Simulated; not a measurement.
SrHI:

```
CELL_PARAMETERS angstrom
4.37100 0.00000 0.00000
0.00000 4.37100 0.00000
0.00000 0.00000 8.45000
ATOMIC_POSITIONS crystal
I 0.50000 0.00000 0.30000
I 0.00000 0.50000 0.70000
Sr 0.50000 0.00000 0.80000
Sr 0.00000 0.50000 0.20000
H 0.50000 0.50000 0.00000
H 0.00000 0.00000 0.00000
```

Base run:

| Property | Result |
| --- | --- |
| Program | unnamed code |
| Functional | PBEsol |
| Potentials or basis | built-in PAW |
| Cutoff | 420 eV |
| Density cutoff | 1680 eV |
| k mesh | 6 × 6 × 3 |
| Occupations | fermi-dirac, width 0.05 eV |
| Spin | no spin polarisation |

Its results: band gap on the k mesh 2.20 eV, indirect (least direct gap 2.34 eV); pressure -0.6 GPa; largest force 1.695 eV/Å.

Question: The run is repeated on the same cell with these changes: functional from PBEsol to LDA. What comes out?

Answer: Band gap on the k mesh 2.15 eV, indirect (least direct gap 2.30 eV); pressure -1.9 GPa; largest force 1.658 eV/Å.

LDA binds more tightly than PBEsol, so the same cell stands under less pressure.

Caveats: the k mesh misses the band edges, so the gap on the mesh is wider than the one along the path; spin-orbit coupling is left out, which moves the levels of the heavy elements; the PAW data sets come from PBE, with cores solved anew for the run's functional, which leaves a small shift of forces and pressure; forces of over 1 eV/Å show positions far from the minimum, so gaps and moduli don't describe the material at rest.

Not every run made on this cell is shown here.

Wall time of the runs with 6 atoms in the input: PBEsol band structure, 16 s on 2 threads of Arm Neoverse V2; LDA band structure, 35 s on one thread of Intel Xeon at 2.3 GHz. Launch command of the longer: `dft run input.yaml --threads 1 --pin off --max-ram 3584MiB --backend cpu --events-out ev --progress --plain --runs-dir out`. This isn't a like-for-like benchmark. The hosts were shared with other jobs. The program was a development build.
